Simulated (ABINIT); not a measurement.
**TaN in ABINIT: the effect of potentials**

Crystal: TaN.

```
CELL_PARAMETERS angstrom
0.00000 2.21132 2.21132
2.21132 0.00000 2.21132
2.21132 2.21132 0.00000
ATOMIC_POSITIONS crystal
Ta 0.50000 0.50000 0.50000
N 0.00000 0.00000 0.00000
```

The cell comes from a database or a generator and needn't be the stable form of this composition.

Alike in all runs:

```yaml
Program: ABINIT 10.8.3 (patched build)
Task: band structure
Functional: r2SCAN
k_mesh: 10 × 10 × 10
Occupations: fermi-dirac, width 0.05 eV
Spin: no spin polarisation
```

```tsv
potentials	cutoff	pressure (GPa)
Unnamed-code PAW PBE default generated set, frozen core	517 eV	-6.6
JTH PAW PBE v2.0	844 eV	-3.9
unnamed-code NC r2SCAN	1497 eV	?
SG15 NC PBE v1.2	1306 eV	-16.2
PseudoDojo NC SR PBE v0.4.1 standard	1361 eV	-6.7
```

Question: What does the run with potentials unnamed-code NC r2SCAN give?

Answer: Pressure -5.1 GPa.

Caveats: the PAW data sets were made with another functional, which shifts forces and pressure a little (some runs); the potentials were made for another functional, which shifts forces and pressure (some runs); the atomic spheres overlap (some runs).

The runs don't all hold the same shells in valence.

Cost: 5 timed runs behind this (r2SCAN band structure; inputs of 2 atoms) took 33 s to 4.2 min of wall time each (median 96 s), on 4 MPI ranks of Intel Xeon 6975P-C (Granite Rapids). Launch command: `mpirun --bind-to none -np 4 abinit run.abi > log 2>&1`. The hosts were shared with other jobs, which can slow a run.
